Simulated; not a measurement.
The system is TiSi.

```xyz
2
Lattice="1.8162 -2.1176 0.0000 1.8162 2.1176 0.0000 0.0000 0.0000 3.8039" Properties=species:S:1:pos:R:3 pbc="T T T"
Ti    1.8162    0.0000    0.0000
Si    0.0000    0.0000    1.9020
```

The cell comes from a database or a generator and needn't be the stable form of this composition.

* Program: an electronic-structure code
* Task: relaxation of cell and atoms
* Functional: PBE
* Dispersion: D3(BJ)-ATM
* Potentials or basis: built-in PAW
* Cutoff: 420 eV (not typed: the program's choice for these potentials)
* k mesh: 10 × 10 × 7
* Occupations: fermi-dirac, width 0.05 eV
* Spin: no spin polarisation

At the start: volume 14.63 Å³/atom.

**Question.** Where does the relaxation end?

**Answer.** It ends after 6 steps and the volume is 14.02 Å³/atom (-4.2 %); space group Cmmm (No. 65, to 0.05 Å).

Step by step:
```
step  energy change (eV)  largest force (eV/Å)  volume (Å³)
   1              0.0000                0.0000        29.26
   2             -0.0201                0.0000        27.89
   3             -0.0213                0.0000        28.06
   4             -0.0216                0.0000        28.06
   5             -0.0216                0.0000        28.03
   6             -0.0214                0.0000        28.03
```

Final structure:
```
Ti Si
1.0
     1.79281   -2.05814    0.00000
     1.79281    2.05814    0.00000
     0.00000    0.00000    3.79889
Ti Si
1 1
Direct
  0.50000 0.50000 0.00000
  0.00000 0.00000 0.50000
```

Caveat: the plane-wave basis is chosen anew once the cell has moved, so the energies of steps on either side of that aren't comparable; pairwise dispersion overbinds metals, which lowers pressure and volume.

Timing: the run behind this (2 atoms in its input) took 8.9 s (wall time) on 2 threads of Arm Neoverse V2, with a peak memory of 0.34 GiB. Launch command: `dft run input.yaml --threads 2 --pin off --max-ram 5632MiB --backend cpu --events-out ev --progress --plain --runs-dir out`. The host was shared with other jobs. The program was a development build.
